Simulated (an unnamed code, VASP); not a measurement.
## BH8N in VASP and in the unnamed code

```
CELL_PARAMETERS angstrom
8.64049 0.00000 0.00000
0.00000 4.14257 0.00000
0.00000 0.00000 4.08990
ATOMIC_POSITIONS crystal
B 0.75000 0.45463 0.52424
B 0.25000 0.54537 0.52424
H 0.43417 0.84986 0.89983
H 0.56583 0.15015 0.89983
H 0.06583 0.84986 0.89983
H 0.93417 0.15015 0.89983
H 0.42685 0.13731 0.19133
H 0.57315 0.86269 0.19133
H 0.07315 0.13731 0.19133
H 0.92685 0.86269 0.19133
H 0.86527 0.57287 0.64973
H 0.13473 0.42713 0.64973
H 0.63473 0.57287 0.64973
H 0.36527 0.42713 0.64973
H 0.75000 0.16071 0.57103
H 0.25000 0.83929 0.57103
H 0.75000 0.50489 0.22843
H 0.25000 0.49511 0.22843
N 0.50000 0.00000 0.04653
N 0.00000 0.00000 0.04653
```

Alike in both runs: task electric field gradients; functional r2SCAN; k mesh 4 × 7 × 7; occupations fermi-dirac, width 0.05 eV; no spin polarisation.

|  | VASP | unnamed code |
| --- | --- | --- |
| version | VASP 6.6.1 | unnamed code |
| potentials or method | VASP PAW PBE potentials, release 64 (B, H, N) | plane-wave PAW, scalar-relativistic |
| plane-wave cutoff (eV) | 520 | 500 |
| valence electrons in the cell | 32 | 32 |

```csv
,VASP,unnamed code,unnamed code less VASP
gap on the k mesh at the Fermi level (eV),6.12,6.10,-0.020
pressure (GPa),-2.1,-2.1,+0.03
largest component of the traceless stress (GPa),0.36,0.36,+0.002
rms of the force components (eV/Å),0.096,0.119,+0.0229
Vzz of the field gradient on the site that differs most (V/Å²),28.6,28.2,-0.41
```

Atom by atom the forces differ by 0.026 eV/Å (rms over components).

Caveats: the PAW data sets were made with another functional, which shifts forces and pressure a little (VASP); an odd mesh through Γ misses points on the zone boundary, where band edges often lie. r2SCAN opens gaps a little over a GGA but as a rule still falls short of measured ones.

Run times:

- unnamed code: 58 s of wall time on 1 thread of an Intel Xeon Platinum 8375C (Ice Lake), started by `dft run input.yaml --threads 1 --pin off --max-ram 2560MiB --backend cpu --events-out ev --progress --plain --runs-dir out`.

Each run was timed once on a host shared with other jobs, which can slow it. A time includes anything else that the run computed. The unnamed code was a development build.
